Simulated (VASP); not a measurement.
# SiO₂: relaxation of the atoms

SiO₂, P1 (no. 1), 9 atoms in the cell. PBEsol; PAW potentials Si, O (PBE set).

What the run is for: geometry.

## Input

INCAR:
```
SYSTEM = SiO2
GGA = PS ; ISMEAR = 0
SIGMA = 0.03 ; LWAVE = .FALSE.
LCHARG = .FALSE. ; ISIF = 2
NSW = 120 ; PREC = Accurate
LASPH = .TRUE. ; LREAL = .FALSE.
ALGO = Normal ; EDIFF = 1E-7
NELM = 120 ; GGA_COMPAT = .FALSE.
IBRION = 2 ; EDIFFG = -0.002
NELMIN = 4 ; ENCUT = 640
EFERMI = MIDGAP ; KPAR = 8
```

KPOINTS:
```
Automatic mesh
0
Gamma
  5 5 4
  0 0 0
```

POSCAR:
```
SiO2
1.0
    4.9149661767      0.0000000000      0.0000000000
   -2.4574830884      4.2564855678      0.0000000000
    0.0000000000      0.0000000000      5.4313011400
Si O
3 6
Direct
    0.4689200000      0.0148470000      0.3361490000
    0.0058520000      0.4772000000      0.6701670000
    0.5235920000      0.5234890000     -0.0097280000
    0.8495020000      0.5832310000      0.8854080000
    0.7285410000      0.1400420000      0.5571080000
    0.4143660000      0.2707470000      0.2157060000
    0.1503600000      0.7227280000      0.4449520000
    0.5930160000      0.8533660000      0.1160630000
    0.2754820000      0.4189480000      0.7767430000
```

Commands:
```
cat potpaw_PBE.64/Si/POTCAR potpaw_PBE.64/O/POTCAR > POTCAR
mpirun -np 8 vasp_std > vasp.out
```

## Result

- Ionic steps: 50
- SCF steps in all: 313

Ionic steps:

| Step | Energy (eV) | Largest force (eV/A) | SCF steps |
|---|---|---|---|
| 1 | -73.67468 | 3.9608 | 16 |
| 2 | -72.69932 | 7.8888 | 13 |
| 3 | -73.95658 | 1.4667 | 13 |
| 4 | -73.91705 | 2.1589 | 11 |
| 5 | -73.99918 | 0.5258 | 11 |
| 6 | -74.01576 | 0.5792 | 10 |
| 7 | -74.01661 | 0.4241 | 8 |
| 8 | -74.02825 | 0.5393 | 10 |
| 9 | -74.02837 | 0.4743 | 6 |
| 10 | -74.03172 | 0.2023 | 9 |
| 41 | -74.03365 | 0.0062 | 4 |
| 42 | -74.03365 | 0.0053 | 4 |
| 43 | -74.03365 | 0.0052 | 5 |
| 44 | -74.03365 | 0.0061 | 4 |
| 45 | -74.03365 | 0.0037 | 4 |
| 46 | -74.03365 | 0.0037 | 4 |
| 47 | -74.03365 | 0.0042 | 4 |
| 48 | -74.03365 | 0.0027 | 4 |
| 49 | -74.03365 | 0.0026 | 4 |
| 50 | -74.03365 | 0.0017 | 4 |

VASP 6.6.1 took 512 s on 8 cores (Intel Xeon 6975P-C (Granite Rapids)), a shared host.
